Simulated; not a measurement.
# MoSe2: relaxation

Aim: relax MoSe2.

Program: an electronic-structure code. Level of theory: DFT PBE+D3(BJ), scalar-relativistic, plane waves, PAW. These are calculated values, not measurements.

### Step 1. The starting structure

The structure is trigonal, space group P-3m1 (No. 164). Conventional cell: a = 3.321 Å, b = 3.321 Å, c = 22.894 Å, α = 90.00°, β = 90.00°, γ = 120.00°. Around Mo (site symmetry 3m) lie 6 Se at 2.53 Å. Around Se (site symmetry 3m) lie 3 Mo at 2.53 Å.

Structure file:

```
CELL_PARAMETERS angstrom
3.32106 0.00000 0.00000
-1.66053 2.87612 0.00000
0.00000 0.00000 22.89381
ATOMIC_POSITIONS crystal
Mo 0.66667 0.33333 0.14804
Mo 0.33333 0.66667 0.85196
Se 0.33333 0.66667 0.22024
Se 0.66667 0.33333 0.92424
Se 0.33333 0.66667 0.07576
Se 0.66667 0.33333 0.77976
```

Source of the structure: the Materials Project (structure only).

### Step 2. Quick check of gap, pressure and forces

Contents of input.yaml:

```yaml
crystal:
  lattice:
    - [3.3210629485, 0.0, 0.0]
    - [-1.6605314743, 2.876124881, 0.0]
    - [0.0, 0.0, 22.89380692]
  atoms:
    - { symbol: Mo, position: [0.66666667, 0.33333333, 0.14803655], spin: 1.0 }
    - { symbol: Mo, position: [0.33333333, 0.66666667, 0.85196345], spin: 1.0 }
    - { symbol: Se, position: [0.33333333, 0.66666667, 0.22023794] }
    - { symbol: Se, position: [0.66666667, 0.33333333, 0.92423917] }
    - { symbol: Se, position: [0.33333333, 0.66666667, 0.07576083] }
    - { symbol: Se, position: [0.66666667, 0.33333333, 0.77976206] }
basis:
  ecutwfc: 420
kpoints:
  mp_grid: { grid: [6, 6, 1] }
hamiltonian:
  xc: pbe
  pseudopotentials: { kind: paw, paw: { folder: soft_1 } }
  dispersion: d3bj
scf:
  occupations: { method: gaussian, width: 0.1 }
  lower_state_search: "off"
output:
  forces: true
  stress: true
  eigenvalues: true
  populations: true
magnetization:
  spin_polarized: true
```

Command:

```sh
dft run input.yaml --threads 2 --pin off --max-ram 6144MiB --backend cpu --events-out ev --progress --plain --runs-dir out
```

Log, cut to the lines that bear on the results:

```text
Warning: RAYON_NUM_THREADS=2 ignored (pool sized by the plan → 2); use --threads N
[...]
Pseudopotentials: kind: paw
Pseudopotential: Mo, paw, valence charge 14, recommended cutoff 420 eV (normal), <dir>
Pseudopotential: Se, paw, valence charge 16, recommended cutoff 420 eV (normal), <dir>
Functional definition: PBE
[...]
Crystal: 6 atoms, lattice volume = 218.677 Å³
Basis set: ecut = 420 eV, 4337 PW (Γ), exchange–correlation on 48×48×320 points (8 copies of the dense FFT grid, shifted against one another)
Bands: 57, of which v1, the nominal top of the filled ones, is band 46 counted from 1 (45 counted from 0)
Symmetry: 12 space group operations
Space group: P-3m1 (ITA 164), of the structure as read, at distance tolerance 6.0e-5 Å
Magnetic group: BNS 164.85 (UNI 1315), of the structure as read, at distance tolerance 6.0e-5 Å
k-points: 7 of 36
[...]
WARN: the starting moments were not kept: the SCF closed with an absolute magnetisation of 1.1e-5 μB, where they sum to 2 μB in size (2 sites). That is at most 0.1 of that sum. Measured as dr2_m measures the in/out step, that magnetisation stands 7.6e-12 eV from none, at or under the [...]
--- Forces (eV/Å), atoms counted from 1 ---
  atom   1  Mo    -0.00000000    -0.00000000    -0.05456995
  atom   2  Mo     0.00000000     0.00000000     0.05456995
  atom   3  Se     0.00000000     0.00000000     0.12808180
  atom   4  Se    -0.00000000    -0.00000000     0.20454856
  atom   5  Se     0.00000000     0.00000000    -0.20454856
  atom   6  Se    -0.00000000    -0.00000000    -0.12808180
[...]
--- Stress (GPa, compression-positive) ---
       -1.328264       0.000000       0.000000
        0.000000      -1.328264       0.000000
       -0.000000       0.000000       0.130350
  P = ⅓ Tr σ = -0.8421 GPa (-8.421 kbar)
--- Band table (eV; the first three rows and the last of 14) ---
[...]
--- Löwdin populations: 6 sites ---
  site symbol       q [e]    m [muB]
     0     Mo     13.7675    -0.0000
     1     Mo     13.7675    -0.0000
     2     Se     16.0305     0.0000
     3     Se     16.0325     0.0000
     4     Se     16.0325     0.0000
     5     Se     16.0305     0.0000
  spilling = 0.003685 (of n_electrons = 92.000000)
```

Wall time 17 s (2 threads of Arm Neoverse N1, shared host); peak memory 0.59 GiB.

By site:

```csv
atom,Löwdin electrons
Mo1,13.77
Mo2,13.77
Se3,16.03
Se4,16.03
Se5,16.03
Se6,16.03
```

The Löwdin counts miss 0.34 of the 92 electrons, which the atomic orbitals do not span, so they are no charges.

From the probe: pressure -0.8 GPa, largest force 0.20 eV/Å, gap on this mesh 1.29 eV. The gap decides the next run's mesh: 9×9×2 points and a smearing of 0.02 eV.

[end of part 1 of 3]
